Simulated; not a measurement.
A strain series on a 7-atom cell of Ta2O5 (Cmmm) from a materials database with HSE06; the unstrained cell is the r2SCAN minimum. No spin polarisation and no zero-point or thermal motion.

Input of the unstrained run:
```yaml
crystal:
  lattice:
    - [3.8378397869, 0.0, -0.0298977721]
    - [0.0, 3.8578531213, 0.0]
    - [-1.8681013852, 0.0, 6.5316576127]
  atoms:
    - { symbol: Ta, position: [0.6457168468, 0.0, 0.7914342725] }
    - { symbol: Ta, position: [0.3542831532, 0.0, 0.2085657275] }
    - { symbol: O, position: [0.6494921611, 0.5, 0.7989546513] }
    - { symbol: O, position: [0.3505078389, 0.5, 0.2010453487] }
    - { symbol: O, position: [0.185107009, 0.0, 0.8702077362] }
    - { symbol: O, position: [0.814892991, 0.0, 0.1297922638] }
    - { symbol: O, position: [0.5, 0.0, 0.5] }
kpoints:
  mp_grid: { grid: [4, 4, 4] }
  band_path:
    path:
      - [0.0, 0.0, 0.0]
      - [0.0, 0.0, 0.5]
      - [0.4566462149, 0.0, 0.2716830376]
      - [0.5433537851, 0.0, -0.2716695807]
      - [0.0, -0.5, 0.0]
      - [0.5433537851, -0.5, -0.2716695807]
      - [0.4566462149, -0.5, 0.2716830376]
      - [0.0, -0.5, 0.5]
      - [0.5, 0.0, 6.7285e-06]
      - [-0.5, -0.5, 0.494792]
    npoints: 1
hamiltonian:
  xc: hse06
scf:
  occupations: { method: fixed }
  n_extra_bands: 5
output:
  forces: true
  stress: true
  eigenvalues: true
```

Its main results, and the levels near the gap at the points of the path (eV from the Fermi energy, bands numbered from 0, names kept under strain):
```
Crystal: 7 atoms, lattice volume = 96.491 Å³
Basis set: ecut = 420 eV, 1903 PW (Γ)
Symmetry: 4 space group operations
Space group: P2/m (ITA 10)
k-points: 30 of 64
Free energy (F): -22709.373820 eV
Fermi energy:    6.061222 eV
--- Forces (eV/Å), atoms counted from 1 ---
  atom   1  Ta    -0.00046      0.00000    -0.05284
  atom   2  Ta      0.00046      0.00000      0.05284
  atom   3  O     -0.00016      0.00000    -0.00771
  atom   4  O       0.00016      0.00000      0.00771
  atom   5  O       0.00039      0.00000      0.04779
  atom   6  O     -0.00039      0.00000    -0.04779
  atom   7  O       0.00000      0.00000      0.00000
--- Stress (GPa, compression-positive) ---
       -0.237070       0.000000      -0.005018
        0.000000      -1.911877       0.000000
       -0.005018       0.000000      -0.940839
  P = ⅓ Tr σ = -1.0299 GPa (-10.299 kbar)
```
```tsv
point	band_25	band_26	band_27	band_28	band_29	band_30
Γ	-0.799	-0.658	-0.554	3.692	4.132	4.312
Y	-0.852	-0.818	-0.740	3.651	4.180	4.209
C₀	-1.263	-0.921	-0.744	3.970	4.842	5.620
Σ₀	-1.263	-0.921	-0.744	3.970	4.842	5.620
Z	-1.906	-1.806	-0.322	5.966	7.222	7.451
A₀	-0.630	-0.112	-0.040	4.913	6.638	7.315
E₀	-0.630	-0.112	-0.040	4.913	6.638	7.315
T	-1.971	-1.424	-0.327	5.827	7.196	7.229
S	-1.241	-0.927	-0.729	4.016	4.709	5.562
(-1/2,-1/2,0.495)	-0.672	-0.114	0.000	4.800	6.763	7.332
```

Uniaxial -3.0 % along z, other directions held. The input changes in these blocks:
```yaml
crystal:
  lattice:
    - [3.8378397869, 0.0, -0.029000839]
    - [0.0, 3.8578531213, 0.0]
    - [-1.8681013852, 0.0, 6.3357078843]
  atoms:
    - { symbol: Ta, position: [0.6476304378, 0.0, 0.7949767188] }
    - { symbol: Ta, position: [0.3523695622, 0.0, 0.2050232812] }
    - { symbol: O, position: [0.6518657183, 0.5, 0.803148168] }
    - { symbol: O, position: [0.3481342817, 0.5, 0.196851832] }
    - { symbol: O, position: [0.1828743854, 0.0, 0.8655072341] }
    - { symbol: O, position: [0.8171256146, 0.0, 0.1344927659] }
    - { symbol: O, position: [0.5, 0.0, 0.5] }
kpoints:
  mp_grid: { grid: [4, 4, 4] }
  band_path:
    path:
      - [0.0, 0.0, 0.0]
      - [0.0, 0.0, 0.5]
      - [0.4566462149, 0.0, 0.2716830376]
      - [0.5433537851, 0.0, -0.2716695807]
      - [0.0, -0.5, 0.0]
      - [0.5433537851, -0.5, -0.2716695807]
      - [0.4566462149, -0.5, 0.2716830376]
      - [0.0, -0.5, 0.5]
      - [0.5, 0.0, 6.7285e-06]
      - [0.5, 0.5, 0.5]
    npoints: 1
```

```
Crystal: 7 atoms, lattice volume = 93.596 Å³
Basis set: ecut = 420 eV, 1831 PW (Γ)
Symmetry: 4 space group operations
Space group: P2/m (ITA 10)
k-points: 30 of 64
Free energy (F): -22709.266367 eV
Fermi energy:    6.443594 eV
--- Forces (eV/Å), atoms counted from 1 ---
  atom   1  Ta    -0.00113      0.00000    -0.05564
  atom   2  Ta      0.00113      0.00000      0.05564
  atom   3  O       0.00019      0.00000    -0.00456
  atom   4  O     -0.00019      0.00000      0.00456
  atom   5  O       0.00072      0.00000      0.06398
  atom   6  O     -0.00072      0.00000    -0.06398
  atom   7  O       0.00000      0.00000      0.00000
--- Stress (GPa, compression-positive) ---
        6.966405       0.000000       0.038934
        0.000000      -0.987857       0.000000
        0.038934       0.000000      12.496468
  P = ⅓ Tr σ = 6.1583 GPa (61.583 kbar)
```
```tsv
point	band_25	band_26	band_27	band_28	band_29	band_30
Γ	-0.665	-0.616	-0.483	3.651	4.228	4.495
Y	-0.838	-0.751	-0.618	3.604	4.215	4.286
C₀	-1.179	-0.810	-0.631	4.078	5.183	5.833
Σ₀	-1.179	-0.810	-0.631	4.078	5.183	5.833
Z	-2.064	-1.714	-0.339	5.614	7.231	7.537
A₀	-0.584	-0.102	-0.039	5.257	6.960	7.391
E₀	-0.584	-0.102	-0.039	5.257	6.960	7.391
T	-2.164	-1.465	-0.228	5.715	7.203	7.245
S	-1.161	-0.813	-0.617	4.129	5.028	5.794
(1/2,1/2,1/2)	-0.623	-0.109	0.000	5.122	7.135	7.410
```

HSE06: the gap goes from 3.651 to 3.604 eV (-0.047 eV); the edges go from (-1/2, -1/2, 0.495) → Y to (1/2, 1/2, 1/2) → Y.

Another run changes these blocks:
```yaml
crystal:
  lattice:
    - [3.8378397869, 0.0, -0.0292998167]
    - [0.0, 3.8578531213, 0.0]
    - [-1.8681013852, 0.0, 6.4010244605]
  atoms:
    - { symbol: Ta, position: [0.6469910635, 0.0, 0.79380171] }
    - { symbol: Ta, position: [0.3530089365, 0.0, 0.20619829] }
    - { symbol: O, position: [0.651041939, 0.5, 0.8016876323] }
    - { symbol: O, position: [0.348958061, 0.5, 0.1983123677] }
    - { symbol: O, position: [0.1837820995, 0.0, 0.8674075969] }
    - { symbol: O, position: [0.8162179005, 0.0, 0.1325924031] }
    - { symbol: O, position: [0.5, 0.0, 0.5] }
kpoints:
  mp_grid: { grid: [4, 4, 4] }
  band_path:
    path:
      - [0.0, 0.0, 0.0]
      - [0.0, 0.0, 0.5]
      - [0.4566462149, 0.0, 0.2716830376]
      - [0.5433537851, 0.0, -0.2716695807]
      - [0.0, -0.5, 0.0]
      - [0.5433537851, -0.5, -0.2716695807]
      - [0.4566462149, -0.5, 0.2716830376]
      - [0.0, -0.5, 0.5]
      - [0.5, 0.0, 6.7285e-06]
      - [0.5, 0.5, 0.5]
    npoints: 1
output:
  forces: true
  stress: true
  eigenvalues: true
  write_density: true
  write_potential: true
  elf: true
  volumetric_format: npy
```

```
Crystal: 7 atoms, lattice volume = 94.561 Å³
Basis set: ecut = 420 eV, 1867 PW (Γ)
Symmetry: 4 space group operations
Space group: P2/m (ITA 10)
k-points: 30 of 64
Free energy (F): -22709.329908 eV
Fermi energy:    6.315115 eV
--- Forces (eV/Å), atoms counted from 1 ---
  atom   1  Ta    -0.00113      0.00000    -0.05704
  atom   2  Ta      0.00113      0.00000      0.05704
  atom   3  O       0.00010      0.00000    -0.00649
  atom   4  O     -0.00010      0.00000      0.00649
  atom   5  O       0.00073      0.00000      0.05435
  atom   6  O     -0.00073      0.00000    -0.05435
  atom   7  O       0.00000      0.00000      0.00000
--- Stress (GPa, compression-positive) ---
        4.410693       0.000000       0.022646
        0.000000      -1.286334       0.000000
        0.022646       0.000000       7.770382
  P = ⅓ Tr σ = 3.6316 GPa (36.316 kbar)
```
```tsv
point	band_25	band_26	band_27	band_28	band_29	band_30
Γ	-0.710	-0.631	-0.509	3.667	4.195	4.430
Y	-0.843	-0.776	-0.661	3.621	4.218	4.249
C₀	-1.207	-0.850	-0.672	4.041	5.058	5.756
Σ₀	-1.207	-0.850	-0.672	4.041	5.058	5.756
Z	-2.009	-1.758	-0.332	5.752	7.229	7.508
A₀	-0.603	-0.107	-0.039	5.131	6.848	7.366
E₀	-0.603	-0.107	-0.039	5.131	6.848	7.366
T	-2.099	-1.450	-0.263	5.750	7.202	7.242
S	-1.188	-0.854	-0.657	4.089	4.911	5.710
(1/2,1/2,1/2)	-0.644	-0.112	0.000	5.005	7.004	7.384
```

Problem. Which strain is this, and what did it do?

Solution. Uniaxial -2.0 % along z, other directions held, atoms relaxed again. HSE06: the gap goes from 3.651 to 3.621 eV (-0.030 eV); the edges go from (-1/2, -1/2, 0.495) → Y to (1/2, 1/2, 1/2) → Y.

Another run changes these blocks:
```yaml
crystal:
  lattice:
    - [3.8378397869, 0.0, -0.0295987944]
    - [0.0, 3.8578531213, 0.0]
    - [-1.8681013852, 0.0, 6.4663410366]
  atoms:
    - { symbol: Ta, position: [0.6463496921, 0.0, 0.7926147907] }
    - { symbol: Ta, position: [0.3536503079, 0.0, 0.2073852093] }
    - { symbol: O, position: [0.6502500623, 0.5, 0.8002881548] }
    - { symbol: O, position: [0.3497499377, 0.5, 0.1997118452] }
    - { symbol: O, position: [0.1845135424, 0.0, 0.8689476516] }
    - { symbol: O, position: [0.8154864576, 0.0, 0.1310523484] }
    - { symbol: O, position: [0.5, 0.0, 0.5] }
kpoints:
  mp_grid: { grid: [4, 4, 4] }
  band_path:
    path:
      - [0.0, 0.0, 0.0]
      - [0.0, 0.0, 0.5]
      - [0.4566462149, 0.0, 0.2716830376]
      - [0.5433537851, 0.0, -0.2716695807]
      - [0.0, -0.5, 0.0]
      - [0.5433537851, -0.5, -0.2716695807]
      - [0.4566462149, -0.5, 0.2716830376]
      - [0.0, -0.5, 0.5]
      - [0.5, 0.0, 6.7285e-06]
      - [0.5, 0.5, 0.5]
    npoints: 1
```

```
Crystal: 7 atoms, lattice volume = 95.526 Å³
Basis set: ecut = 420 eV, 1895 PW (Γ)
Symmetry: 4 space group operations
Space group: P2/m (ITA 10)
k-points: 30 of 64
Free energy (F): -22709.365275 eV
Fermi energy:    6.187750 eV
--- Forces (eV/Å), atoms counted from 1 ---
  atom   1  Ta    -0.00087      0.00000    -0.05340
  atom   2  Ta      0.00087      0.00000      0.05340
  atom   3  O      0.00000      0.00000    -0.00745
  atom   4  O       0.00000      0.00000      0.00745
  atom   5  O       0.00060      0.00000      0.05177
  atom   6  O     -0.00060      0.00000    -0.05177
  atom   7  O       0.00000      0.00000      0.00000
--- Stress (GPa, compression-positive) ---
        2.012077       0.000000       0.007793
        0.000000      -1.596343       0.000000
        0.007793       0.000000       3.284108
  P = ⅓ Tr σ = 1.2333 GPa (12.333 kbar)
```
```tsv
point	band_25	band_26	band_27	band_28	band_29	band_30
Γ	-0.755	-0.645	-0.533	3.680	4.163	4.369
Y	-0.848	-0.798	-0.702	3.637	4.214	4.216
C₀	-1.235	-0.887	-0.709	4.004	4.945	5.685
Σ₀	-1.235	-0.887	-0.709	4.004	4.945	5.685
Z	-1.957	-1.789	-0.326	5.868	7.226	7.479
A₀	-0.619	-0.111	-0.040	5.017	6.741	7.340
E₀	-0.619	-0.111	-0.040	5.017	6.741	7.340
T	-2.035	-1.437	-0.297	5.788	7.199	7.237
S	-1.214	-0.892	-0.695	4.052	4.805	5.633
(1/2,1/2,1/2)	-0.660	-0.114	0.000	4.898	6.881	7.357
```

Problem. Which strain is this, and what did it do?

Solution. Uniaxial -1.0 % along z, other directions held, atoms relaxed again. HSE06: the gap goes from 3.651 to 3.637 eV (-0.014 eV); the edges go from (-1/2, -1/2, 0.495) → Y to (1/2, 1/2, 1/2) → Y.

Uniaxial +1.0 % along z, other directions held. The input changes in these blocks:
```yaml
crystal:
  lattice:
    - [3.8378397869, 0.0, -0.0301967499]
    - [0.0, 3.8578531213, 0.0]
    - [-1.8681013852, 0.0, 6.5969741888]
  atoms:
    - { symbol: Ta, position: [0.6450884738, 0.0, 0.7902473928] }
    - { symbol: Ta, position: [0.3549115262, 0.0, 0.2097526072] }
    - { symbol: O, position: [0.6487427102, 0.5, 0.7976519524] }
    - { symbol: O, position: [0.3512572898, 0.5, 0.2023480476] }
    - { symbol: O, position: [0.1855666978, 0.0, 0.8711959991] }
    - { symbol: O, position: [0.8144333022, 0.0, 0.1288040009] }
    - { symbol: O, position: [0.5, 0.0, 0.5] }
kpoints:
  mp_grid: { grid: [4, 4, 4] }
  band_path:
    path:
      - [0.0, 0.0, 0.0]
      - [0.0, 0.0, 0.5]
      - [0.4566462149, 0.0, 0.2716830376]
      - [0.5433537851, 0.0, -0.2716695807]
      - [0.0, -0.5, 0.0]
      - [0.5433537851, -0.5, -0.2716695807]
      - [0.4566462149, -0.5, 0.2716830376]
      - [0.0, -0.5, 0.5]
      - [0.5, 0.0, 6.7285e-06]
      - [0.5, 0.5, 0.0]
    npoints: 1
```

```
Crystal: 7 atoms, lattice volume = 97.456 Å³
Basis set: ecut = 420 eV, 1931 PW (Γ)
Symmetry: 4 space group operations
Space group: P2/m (ITA 10)
k-points: 30 of 64
Free energy (F): -22709.357454 eV
Fermi energy:    5.936188 eV
--- Forces (eV/Å), atoms counted from 1 ---
  atom   1  Ta      0.00006      0.00000    -0.05599
  atom   2  Ta    -0.00006      0.00000      0.05599
  atom   3  O     -0.00029      0.00000    -0.00709
  atom   4  O       0.00029      0.00000      0.00709
  atom   5  O     -0.00006      0.00000      0.04042
  atom   6  O       0.00006      0.00000    -0.04042
  atom   7  O       0.00000      0.00000      0.00000
--- Stress (GPa, compression-positive) ---
       -2.350999       0.000000      -0.016379
        0.000000      -2.225449       0.000000
       -0.016379       0.000000      -4.874081
  P = ⅓ Tr σ = -3.1502 GPa (-31.502 kbar)
```
```tsv
point	band_25	band_26	band_27	band_28	band_29	band_30
Γ	-0.842	-0.669	-0.574	3.702	4.102	4.258
Y	-0.856	-0.835	-0.775	3.663	4.147	4.199
C₀	-1.291	-0.954	-0.778	3.937	4.748	5.559
Σ₀	-1.291	-0.954	-0.778	3.937	4.748	5.559
Z	-1.858	-1.806	-0.319	6.047	7.216	7.424
A₀	-0.639	-0.112	-0.040	4.819	6.539	7.289
E₀	-0.639	-0.112	-0.040	4.819	6.539	7.289
T	-1.909	-1.413	-0.356	5.866	7.192	7.220
S	-1.267	-0.960	-0.762	3.981	4.621	5.496
(1/2,1/2,0)	-0.682	-0.113	0.000	4.711	6.653	7.306
```

HSE06: the gap goes from 3.651 to 3.663 eV (+0.012 eV); the edges go from (-1/2, -1/2, 0.495) → Y to (1/2, 1/2, 0) → Y.

Spin-orbit coupling is left out, which matters wherever the heavy atoms make up the band edges.

The stress of a hybrid is loosely converged in these runs.

The meshes of the hybrids are coarse, so their gaps aren't converged to the digits shown.

Run times: 5 timed runs behind this (HSE06 single point; inputs of 7 atoms) needed 28 to 38 s of wall time each (median 34 s), on one NVIDIA H100 GPU, with 2 threads of AMD EPYC 7R13 (Zen 3). The hosts were shared, so the times are rough. The program was a development build.
